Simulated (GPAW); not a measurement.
Runs of GPAW 26.7.0 on Mg. Symmetry: Im-3m, No. 229, cubic system. Conventional cell: a = 3.546 Å, b = 3.546 Å, c = 3.546 Å, α = 90.00°, β = 90.00°, γ = 90.00°. Mg (site symmetry m-3m) has 8 Mg at 3.07 Å as nearest neighbours. This isn't the form of Mg at room conditions, which is hcp.

```tsv
task	level	potentials or basis	spin	cell	k mesh	cutoff (eV)	maxiter	band path	band points	convergence	optimizer	grid spacing	other keys	gap on the mesh (eV)	pressure (GPa)	moment (μB)	relaxed volume (Å³/atom)
band structure	PBE+D3(BJ)	GPAW PAW data sets (gpaw-data 1.2.1), fd	collinear, ferromagnetic start	volume scaled by 0.88	10 × 10 × 10	-	150	GHNGPH,PN	60	-	-	0.15 Å	-	-	-	0.00	-
single point	PBE	GPAW PAW data sets (gpaw-data 1.2.1), pw	off	as given	11 × 11 × 11	800	150	-	-	-	-	-	-	none	0.9	-	-
relaxation of cell and atoms	PBE+D4	JTH PAW 2.0, PBE, pw	off	relaxed	15 × 15 × 15	700	60	-	-	density=1e-05 energy=1e-05	LBFGS	-	several, not listed	none	0.0	-	(a)
relaxation of cell and atoms	r2SCAN	GPAW PAW data sets (gpaw-data 1.2.1), other valence, pw	off	relaxed	8 × 8 × 8	800	150	-	-	density=1e-05 energy=1e-05	FIRE	-	-	none	0.1	-	22.34
single point	PBE	GPAW PAW data sets (gpaw-data 1.2.1), pw	off	cell strained at random at fixed volume	11 × 11 × 11	800	150	-	-	-	-	-	-	none	0.9	-	-
single point	vdW-DF	GPAW PAW data sets (gpaw-data 1.2.1), pw	collinear, ferromagnetic start	as given	11 × 11 × 11	800	150	-	-	-	-	-	-	none	-	0.00	-
single point	rSCAN	GPAW PAW data sets (gpaw-data 1.2.1), pw	off	volume scaled by 0.96	11 × 11 × 11	800	150	-	-	-	-	-	-	none	2.4	-	-
```

Alike in all rows: smearing fermi-dirac 0.05 eV.

Q: Fill in the values left out.

A: (a) 22.27.

Caveats: the PAW data sets were made with another functional, which shifts forces and pressure a little (some runs); pairwise dispersion overbinds metals, which lowers pressure and volume (some runs); the real-space grid changes only in steps as the cell moves (some runs); the path's levels differ a little from those of the mesh (some runs); the cutoff is short for stress and forces, so pressures can be off by a GPa or more (some runs); the program truncates these outside data sets (some runs).

A gap of «none» marks a metal or a gap under the smearing width.

The runs don't all hold the same shells in valence.

Wall time of the runs: PBE+D4 cell relaxation, 29 s; rSCAN single point, 32 s; vdW-DF single point, 34 s; PBE single point (2 runs), 7.6 to 65 s each; r2SCAN cell relaxation, 58 s; PBE+D3(BJ) band structure, 1.8 min. They ran on one thread of Arm Neoverse V1 or Intel Xeon 6975P-C (Granite Rapids). The times give a sense of scale, and aren't a controlled comparison. The hosts were shared, so the times are rough.
